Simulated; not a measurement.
# HgS (Fm-3m): settings compared

Aim: see how the results for HgS move with the level of theory and the settings. Levels: PBE, BLYP. Tasks: single point, relaxation of cell and atoms.

All numbers are computed with an electronic-structure code; they aren't measurements. Logs are shortened: lines on timing, memory, paths and dates and some standing lists are left out, and cuts for length are marked.

**1. The crystal as given**

It takes space group Fm-3m (No. 225, cubic). Conventional cell: a = 5.582 Å, b = 5.582 Å, c = 5.582 Å, α = 90.00°, β = 90.00°, γ = 90.00°. Around Hg (site symmetry m-3m) lie 6 S at 2.79 Å. S (site symmetry m-3m) has 6 Hg at 2.79 Å as nearest neighbours.

Measurements of this composition are mostly on another form, of space group No. 152.

**2. Single point, PBE**

File input.yaml:

```yaml
crystal:
  lattice:
    - [0.0, 2.790765, 2.790765]
    - [2.790765, 0.0, 2.790765]
    - [2.790765, 2.790765, 0.0]
  atoms:
    - { symbol: Hg, position: [0.0, 0.0, 0.0] }
    - { symbol: S, position: [0.5, 0.5, 0.5] }
kpoints:
  mp_grid: { grid: [3, 3, 3] }
scf:
  occupations: { method: fermi_dirac, width: 0.04 }
hamiltonian:
  xc: pbe
  pseudopotentials: { kind: all_electron, lapw: { basis_error: 0.004 } }
output:
  forces: true
  stress: true
  eigenvalues: true
```

Potentials or basis: all-electron LAPW, scalar-relativistic.

Run with:

```console
$ dft run input.yaml --threads 1 --pin off --max-ram 3072MiB --backend cpu --events-out ev --progress --plain --runs-dir out
```

Standard output:

```text
Warning: RAYON_NUM_THREADS=1 ignored (pool sized by the plan → 1); use --threads N
LAPW: plane waves up to 6.714 Å⁻¹, error target 4.0e-3 eV per atom; small_component_spin mean_spin; S in spheres of 1.211 Å, 14 of its electrons in bands, Dirac shells []; Hg in spheres of 1.579 Å, 34 of its electrons in bands, Dirac shells [] (how accurate: hamiltonian.pseudopotentials.lapw.basis_error, Limitations)
Engine: dft, aarch64-unknown-linux-gnu
Pseudopotentials: kind: all_electron
Pseudopotential: Hg, LAPW, valence charge 34, lapw/all_electron/scalar/gaussian/Hg, Koelling and Harmon's equation, gaussian nucleus
Pseudopotential: S, LAPW, valence charge 14, lapw/all_electron/scalar/gaussian/S, Koelling and Harmon's equation, gaussian nucleus
Functional definition: PBE
  parameter kappa = 0.804
  parameter beta = 0.06672455060314922
  exchange = pbe_x(kappa = kappa, mu = beta*pi^2/3)
  correlation = pbe_c(beta = beta)
Crystal: 2 atoms, lattice volume = 43.471 Å³
Basis set: ecut = 171.76017565635766 eV, 229 PW (Γ), exchange–correlation at level 2
Bands: 29, of which v1, the nominal top of the filled ones, is band 24 counted from 1 (23 counted from 0)
Symmetry: 48 space group operations
Space group: Fm-3m (ITA 225), of the structure as read, at distance tolerance 3.5e-5 Å
k-points: 4 of 27
Non-local potential: Hg, projectors of the file, none
Non-local potential: S, projectors of the file, none
Initial density: superposition of atomic densities (chi_scale 0.1, normalization cell, long waves kept (reshape's long-wave potential 0.00 eV rms))
Initial wavefunctions: plane waves of lowest kinetic energy (no species holds an atomic orbital)
Functional: x = pbe(κ = 0.804, μ = 0.2195149727645171), c = pbe(β = 0.06672455060314922)
iter 1 solved again at ethr=2.73e-3 eV; its pass at ethr=1.00e-1 eV (dr2=1.31e0 eV) is discarded
SCF iter   1: F=—  HF=-544692.709254 eV  |F-HF|=—  |Δ(HF+E_count)|=         —  Δρ=3.85e-2  dr2=1.31e0  ethr=2.73e-3  ⟨swp⟩=2.0  Hψ=728  notcnv=0
preconditioner: auto → LDOS  [insulator: Δε(μ)=1.105 eV  Ē_g=11.844 eV  σ=0.040 eV  W_gap=0.94  n_scr=14 (ndim 8)  ℏωp=23.9 eV  f_vac=0.075  D(μ)=1.74/eV (n_scr^D=14)  ε∞_Penn≈5.1  β→1.0]
SCF iter   2: F=—  HF=-544692.251318 eV  |F-HF|=—  |Δ(HF+E_count)|=   4.58e-1  Δρ=1.51e-2  dr2=1.74e-1  ethr=2.73e-3  ⟨swp⟩=2.2  Hψ=356  notcnv=0
SCF iter   3: F=—  HF=-544692.145691 eV  |F-HF|=—  |Δ(HF+E_count)|=   1.06e-1  Δρ=8.22e-3  dr2=5.46e-2  ethr=3.63e-4  ⟨swp⟩=2.0  Hψ=356  notcnv=0
iter 4 solved again at ethr=2.08e-6 eV; its pass at ethr=1.14e-4 eV (dr2=9.98e-4 eV) is discarded
SCF iter   4: F=—  HF=-544692.100916 eV  |F-HF|=—  |Δ(HF+E_count)|=   4.48e-2  Δρ=1.76e-3  dr2=9.98e-4  ethr=2.08e-6  ⟨swp⟩=2.0  Hψ=594  notcnv=0
SCF iter   5: F=—  HF=-544692.095531 eV  |F-HF|=—  |Δ(HF+E_count)|=   5.39e-3  Δρ=5.70e-4  dr2=7.55e-5  ethr=2.08e-6  ⟨swp⟩=2.0  Hψ=338  notcnv=0
SCF iter   6: F=—  HF=-544692.095488 eV  |F-HF|=—  |Δ(HF+E_count)|=   4.31e-5  Δρ=1.32e-4  dr2=3.12e-6  ethr=1.57e-7  ⟨swp⟩=2.0  Hψ=338  notcnv=0
SCF iter   7: F=-544692.095495 eV  HF=-544692.095495 eV  |F-HF|=6.88e-8  |Δ(HF+E_count)|=   7.85e-6  Δρ=1.14e-5  dr2=1.88e-8  ethr=6.51e-9  ⟨swp⟩=3.0  Hψ=358  notcnv=0
SCF 1 converged in 7 iterations: F = -544692.095495 eV  dr2 = 1.88e-8
SCF converged after 7 iterations
Free energy (F): -544692.095495 eV
Harris-Foulkes:  -544692.095495 eV  (|F-HF|=6.88e-8)
Internal energy: -544692.084173 eV  (E = F + TS)
E sigma→0 (E₀):  -544692.089834 eV
Entropy (-TS):   -0.011322 eV (-5.661 meV/atom)
Fermi energy:    12.364400 eV
--- Per-component energies (eV) ---
  E_band       = -2708.884210
  E_kinetic    = 621638.261241
  E_xc         = -10833.461880
  E_electrostatic = -1155496.883535  (all electrons and nuclei)
  E_smearing   = -0.011322  (= −TS)
  E_closure    = 0.000000  (closes the sum)
  E_atoms      = -544688.254852  (free atoms, spherical and without spin; not in F)
  Σ components = -544692.095495   (vs F -544692.095495, Δ=0.00e0)
  Basis errors (estimates in eV, not in F): energy 1.3e-3 per atom: plane waves 1.3e-3 (6.9e-4 summed), levels above the bands 5.4e-119, relativity 2.4e-7, radial functions 5.8e-5, core shells 1.8e-7; eigenvalues (radial functions only) 5.5e-5; not estimated: angular momenta, meshes, grids; target (lapw.basis_error) 4.0e-3; muffin-tin radii S 1.211 Å, Hg 1.579 Å
--- Forces (eV/Å), atoms counted from 1 ---
  atom   1  Hg    -0.00000000     0.00000000     0.00000000
  atom   2  S      0.00000000    -0.00000000     0.00000000
  max |Σ_I F_I| component: 9.86e-31 eV/Å
--- Stress (GPa, compression-positive) ---
        2.213270      -0.000000       0.000000
       -0.000000       2.213270       0.000000
        0.000000       0.000000       2.213270
  P = ⅓ Tr σ = 2.2133 GPa (22.133 kbar)
--- Band table (eV) ---
  k-point 0: bands = ["-192.4966", "-137.2750", "-137.2750", "-137.2750", "-101.8314", "-79.7749", "-79.7701", "-79.7701", "-79.7701", "-79.7663", "-79.7663", "-79.7663", "-50.3021", "-50.3021", "-50.3021", "-0.6223", "6.0889", "6.0889", "6.0889", "6.1051", "6.1051", "11.3010", "11.3010", "11.3010", "11.5215", "21.9469", "21.9469", "21.9469", "23.1418"]
  k-point 1: bands = ["-192.4966", "-137.2750", "-137.2750", "-137.2750", "-101.8314", "-79.7749", "-79.7701", "-79.7701", "-79.7701", "-79.7663", "-79.7663", "-79.7663", "-50.3033", "-50.3023", "-50.3023", "0.1795", "5.6574", "5.6867", "5.6867", "6.3259", "6.3259", "7.8564", "12.2564", "12.2564", "15.2611", "17.6258", "18.7792", "18.7792", "23.2367"]
  k-point 2: bands = ["-192.4966", "-137.2750", "-137.2750", "-137.2750", "-101.8314", "-79.7749", "-79.7701", "-79.7701", "-79.7701", "-79.7663", "-79.7663", "-79.7663", "-50.3033", "-50.3026", "-50.3026", "0.1651", "5.8774", "5.9047", "6.2299", "6.3583", "6.3583", "9.0342", "10.4553", "10.4553", "12.6302", "19.4028", "19.7458", "21.7109", "21.7109"]
  k-point 3: bands = ["-192.4966", "-137.2750", "-137.2750", "-137.2750", "-101.8314", "-79.7749", "-79.7701", "-79.7701", "-79.7701", "-79.7663", "-79.7663", "-79.7663", "-50.3033", "-50.3032", "-50.3026", "0.4877", "5.7150", "5.7913", "6.1178", "6.4171", "6.5959", "8.1421", "9.2621", "11.5701", "14.0961", "18.3024", "19.9019", "19.9747", "23.3585"]
```

Wall time 2.4 s (1 thread of Arm Neoverse V2, shared host); peak memory 0.22 GiB.

Results:

```yaml
Free_energy: -544692.0955 eV
Pressure: 2.2 GPa
Band_gap_on_the_k_mesh: none (metal or under the smearing width)
```

Levels at points of the mesh, in eV from the Fermi level:
```csv
k point,band 22,band 23,band 24,band 25,band 26,band 27
"(0.00, 0.00, 0.00)",-1.06,-1.06,-1.06,-0.84,9.58,9.58
```

Caveat: the k mesh is coarse (spacing up to 0.65 Å⁻¹), so the values aren't converged; the k mesh is thin for a metal, which can move the energy by tens of meV per atom. Spin-orbit coupling is left out, which matters for the levels of Hg.

**3. Single point, PBE**

File input.yaml:

```yaml
crystal:
  lattice:
    - [0.0, 2.790765, 2.790765]
    - [2.790765, 0.0, 2.790765]
    - [2.790765, 2.790765, 0.0]
  atoms:
    - { symbol: Hg, position: [0.0, 0.0, 0.0] }
    - { symbol: S, position: [0.5, 0.5, 0.5] }
kpoints:
  mp_grid: { grid: [8, 8, 8] }
scf:
  occupations: { method: gaussian, width: 0.1 }
hamiltonian:
  xc: pbe
  pseudopotentials: { kind: all_electron, lapw: { basis_error: 0.001 } }
output:
  forces: true
  stress: true
  eigenvalues: true
```

Potentials or basis: all-electron LAPW, scalar-relativistic.

Run with:

```console
$ dft run input.yaml --threads 1 --pin off --max-ram 3072MiB --backend cpu --events-out ev --progress --plain --runs-dir out
```

Run time: 5.6 s. Hardware: 1 thread of Arm Neoverse V2, shared host; peak memory 0.28 GiB.

The run converged. Its results:

```
Free energy            : -544692.4749 eV
Pressure               : -0.6 GPa
Band gap on the k mesh : none (metal or under the smearing width)
```

Levels at points of the mesh, in eV from the Fermi level:
| k point | band 20 | band 21 | band 22 | band 23 | band 24 | band 25 | band 26 | band 27 | band 28 | band 29 |
| --- | --- | --- | --- | --- | --- | --- | --- | --- | --- | --- |
| (0.00, 0.00, 0.00) | -6.15 | -6.15 | -1.24 | -1.24 | -1.24 | -0.87 | 9.54 | 9.54 | 9.54 | 10.79 |
| (0.00, 0.00, -0.50) | -5.84 | -5.84 | -4.82 | 0.11 | 0.11 | 3.18 | 4.73 | 5.61 | 5.61 | 12.07 |
| (0.00, -0.50, -0.50) | -5.73 | -5.16 | -4.31 | -2.44 | -2.44 | -1.62 | 6.70 | 8.96 | 10.52 | 10.52 |

**4. Single point, PBE**

input.yaml: that of step 3 with these lines changed.

```diff
@@ -11,3 +11,3 @@
 scf:
-  occupations: { method: gaussian, width: 0.1 }
+  occupations: { method: gaussian, width: 0.02 }
 hamiltonian:
```

Potentials or basis: all-electron LAPW, scalar-relativistic.

Run with:

```console
$ dft run input.yaml --threads 1 --pin off --max-ram 3072MiB --backend cpu --events-out ev --progress --plain --runs-dir out
```

Standard output:

```text
Warning: RAYON_NUM_THREADS=1 ignored (pool sized by the plan → 1); use --threads N
LAPW: plane waves up to 7.285 Å⁻¹, error target 1.0e-3 eV per atom; small_component_spin mean_spin; S in spheres of 1.215 Å, 14 of its electrons in bands, Dirac shells []; Hg in spheres of 1.575 Å, 34 of its electrons in bands, Dirac shells [] (how accurate: hamiltonian.pseudopotentials.lapw.basis_error, Limitations)
[... 9 set-up lines as earlier in the session ...]
Crystal: 2 atoms, lattice volume = 43.471 Å³
Basis set: ecut = 202.20122423193072 eV, 283 PW (Γ), exchange–correlation at level 2
Bands: 29, of which v1, the nominal top of the filled ones, is band 24 counted from 1 (23 counted from 0)
[... 2 set-up lines as earlier in the session ...]
k-points: 29 of 512
[... 5 set-up lines as earlier in the session ...]
iter 1 solved again at ethr=2.31e-3 eV; its pass at ethr=1.00e-1 eV (dr2=1.11e0 eV) is discarded
SCF iter   1: F=—  HF=-544692.925091 eV  |F-HF|=—  |Δ(HF+E_count)|=         —  Δρ=3.55e-2  dr2=1.11e0  ethr=2.31e-3  ⟨swp⟩=2.1  Hψ=5273  notcnv=0
preconditioner: auto → LDOS  [insulator: Δε(μ)=0.053 eV  Ē_g=11.786 eV  σ=0.020 eV  W_gap=0.85  n_scr=14 (ndim 8)  ℏωp=23.9 eV  f_vac=0.076  D(μ)=1.91/eV (n_scr^D=14)  ε∞_Penn≈5.1  β→1.0]
SCF iter   2: F=—  HF=-544692.504360 eV  |F-HF|=—  |Δ(HF+E_count)|=   4.21e-1  Δρ=1.37e-2  dr2=1.45e-1  ethr=2.31e-3  ⟨swp⟩=2.3  Hψ=2592  notcnv=0
iter 3 solved again at ethr=1.20e-5 eV; its pass at ethr=3.01e-4 eV (dr2=5.75e-3 eV) is discarded
SCF iter   3: F=—  HF=-544692.507844 eV  |F-HF|=—  |Δ(HF+E_count)|=   3.48e-3  Δρ=2.69e-3  dr2=5.77e-3  ethr=1.20e-5  ⟨swp⟩=2.0  Hψ=4404  notcnv=0
SCF iter   4: F=—  HF=-544692.472416 eV  |F-HF|=—  |Δ(HF+E_count)|=   3.54e-2  Δρ=7.50e-4  dr2=2.25e-4  ethr=1.20e-5  ⟨swp⟩=2.9  Hψ=2650  notcnv=0
SCF iter   5: F=—  HF=-544692.471511 eV  |F-HF|=—  |Δ(HF+E_count)|=   9.05e-4  Δρ=2.69e-4  dr2=2.57e-5  ethr=4.68e-7  ⟨swp⟩=2.4  Hψ=2458  notcnv=0
SCF iter   6: F=—  HF=-544692.471541 eV  |F-HF|=—  |Δ(HF+E_count)|=   2.98e-5  Δρ=7.61e-5  dr2=2.31e-6  ethr=5.36e-8  ⟨swp⟩=3.0  Hψ=2553  notcnv=0
SCF iter   7: F=-544692.471542 eV  HF=-544692.471542 eV  |F-HF|=3.68e-8  |Δ(HF+E_count)|=   6.95e-7  Δρ=1.05e-5  dr2=2.48e-8  ethr=4.82e-9  ⟨swp⟩=2.9  Hψ=2485  notcnv=0
SCF 1 converged in 7 iterations: F = -544692.471542 eV  dr2 = 2.48e-8
SCF converged after 7 iterations
Free energy (F): -544692.471542 eV
Harris-Foulkes:  -544692.471542 eV  (|F-HF|=3.68e-8)
Internal energy: -544692.471321 eV  (E = F + TS)
E sigma→0 (E₀):  -544692.471431 eV
Entropy (-TS):   -0.000221 eV (-0.111 meV/atom)
Fermi energy:    12.315640 eV
--- Per-component energies (eV) ---
  E_band       = -2711.995584
  E_kinetic    = 621636.929495
  E_xc         = -10832.953411
  E_electrostatic = -1155496.447405  (all electrons and nuclei)
  E_smearing   = -0.000221  (= −TS)
  E_closure    = 0.000000  (closes the sum)
  E_atoms      = -544688.254852  (free atoms, spherical and without spin; not in F)
  Σ components = -544692.471542   (vs F -544692.471542, Δ=0.00e0)
  Basis errors (estimates in eV, not in F): energy 3.6e-4 per atom: plane waves 3.2e-4 (1.8e-4 summed), levels above the bands 0.0e0, relativity 5.5e-8, radial functions 3.6e-5, core shells 1.9e-7; eigenvalues (radial functions only) 6.5e-6; not estimated: angular momenta, meshes, grids; target (lapw.basis_error) 1.0e-3; muffin-tin radii S 1.215 Å, Hg 1.575 Å
--- Forces (eV/Å), atoms counted from 1 ---
  atom   1  Hg    -0.00000000     0.00000000     0.00000000
  atom   2  S      0.00000000     0.00000000    -0.00000000
  max |Σ_I F_I| component: 1.68e-30 eV/Å
--- Stress (GPa, compression-positive) ---
       -0.663731      -0.000000       0.000000
       -0.000000      -0.663731      -0.000000
        0.000000      -0.000000      -0.663731
  P = ⅓ Tr σ = -0.6637 GPa (-6.637 kbar)
--- Band table (eV; the first three rows and the last of 29) ---
  k-point 0: bands = ["-192.9910", "-137.7760", "-137.7760", "-137.7760", "-101.7530", "-79.6991", "-79.6967", "-79.6967", "-79.6967", "-79.6948", "-79.6948", "-79.6948", "-50.2172", "-50.2172", "-50.2172", "-0.8092", "6.1772", "6.1772", "6.1772", "6.1817", "6.1817", "11.1022", "11.1022", "11.1022", "11.4629", "21.8817", "21.8817", "21.8817", "23.1254"]
  k-point 1: bands = ["-192.9910", "-137.7760", "-137.7760", "-137.7760", "-101.7530", "-79.6991", "-79.6967", "-79.6967", "-79.6967", "-79.6948", "-79.6948", "-79.6948", "-50.2174", "-50.2172", "-50.2172", "-0.6778", "6.0854", "6.0854", "6.1387", "6.2229", "6.2229", "9.6376", "11.2892", "11.2892", "12.9945", "20.2654", "21.2316", "21.2316", "22.6839"]
  k-point 2: bands = ["-192.9910", "-137.7760", "-137.7760", "-137.7760", "-101.7530", "-79.6991", "-79.6967", "-79.6967", "-79.6967", "-79.6948", "-79.6948", "-79.6948", "-50.2180", "-50.2173", "-50.2173", "-0.3256", "5.8744", "5.8744", "5.9565", "6.3344", "6.3344", "8.3468", "11.7450", "11.7450", "14.4852", "18.4178", "19.6434", "19.6434", "22.8190"]
  k-point 28: bands = ["-192.9910", "-137.7760", "-137.7760", "-137.7760", "-101.7530", "-79.6991", "-79.6967", "-79.6967", "-79.6967", "-79.6948", "-79.6948", "-79.6948", "-50.2183", "-50.2183", "-50.2179", "0.2525", "5.8073", "6.1173", "6.1173", "6.6040", "6.9912", "8.7671", "9.1239", "9.1239", "14.4895", "18.6536", "19.6901", "19.6901", "24.7297"]
```

It took 6.6 s on 1 thread of Arm Neoverse V2, shared host; peak memory 0.28 GiB.

What came out:

```
Free energy            : -544692.4715 eV
Pressure               : -0.7 GPa
Band gap on the k mesh : none (metal or under the smearing width)
```

Levels at points of the mesh, in eV from the Fermi level:
```tsv
k point	band 22	band 23	band 24	band 25	band 26	band 27
(0.00, 0.00, 0.00)	-1.21	-1.21	-1.21	-0.85	9.57	9.57
(0.00, 0.00, -0.50)	-4.80	0.13	0.13	3.20	4.75	5.63
(0.00, -0.50, -0.50)	-4.29	-2.42	-2.42	-1.60	6.72	8.98
```

The run has no spin-orbit coupling, so splittings on Hg are missing.

(Continued in part 2 of 2.)
